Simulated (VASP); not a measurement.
AlP:

```xyz
2
Lattice="0.0000 2.7255 2.7255 2.7255 0.0000 2.7255 2.7255 2.7255 0.0000" Properties=species:S:1:pos:R:3 pbc="T T T"
P     4.0882    4.0882    4.0882
Al    0.0000    0.0000    0.0000
```

Base run:

| Property | Result |
| --- | --- |
| Program | VASP 6.6.1 |
| Functional | TB-mBJ |
| Potentials or basis | VASP PAW PBE potentials, release 64 (P, Al) |
| Cutoff | 520 eV |
| k mesh | 8 × 8 × 8 |
| Occupations | gaussian, width 0.02 eV |
| Spin | no spin polarisation |

Its results: band gap on the k mesh 2.39 eV, indirect (least direct gap 4.31 eV).

**Question.** The run is repeated on the same cell with these changes: functional from TB-mBJ to r2SCAN. What comes out?

**Answer.** Band gap on the k mesh 1.90 eV, indirect (least direct gap 4.05 eV).

Wall-clock times with 2 atoms in the input: TB-mBJ band structure, 34 s; r2SCAN band structure, 71 s. They ran on one MPI rank of AMD EPYC 9R45 (Zen 5). Each time covers all that its run computed. The hosts were shared with other jobs, which can slow a run.
